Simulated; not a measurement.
Theory: DFT PBEsol, scalar-relativistic, plane waves, PAW.

Cutoff 420 eV; k points 12×12×12 on the computed 2-atom cell (Γ-centred); Gaussian smearing, width 0.10 eV; no spin polarisation.

```xyz
2
Lattice="3.1351 0.0315 0.0134 0.0315 3.2230 0.0486 0.0134 0.0486 3.2341" Properties=species:S:1:pos:R:3 pbc="T T T"
Ti    1.8248    1.7098    1.7279
Rh   -0.2348   -0.0583   -0.0798
```

Problem. Is this geometry at equilibrium? Which atom feels the largest force?

Solution. It isn't. Atom 1 (Ti) feels (-0.88, -0.28, -0.51) eV/Å, 1.059 eV/Å in size, and symmetry-related atoms feel the same size.

Problem. Give all forces and the stress.

Solution.
```
atom Fx Fy Fz
 Ti1  -0.882  -0.284  -0.513
 Rh2   0.882   0.284   0.513
```
Stress (GPa, compression positive):
```
-15.62   0.55   1.79
  0.55  -5.96  -1.18
  1.79  -1.18  -6.14
```

The PBEsol single point behind this (2 atoms in its input) needed 18 s (wall time) on one thread (processor not recorded). The program was a development build.
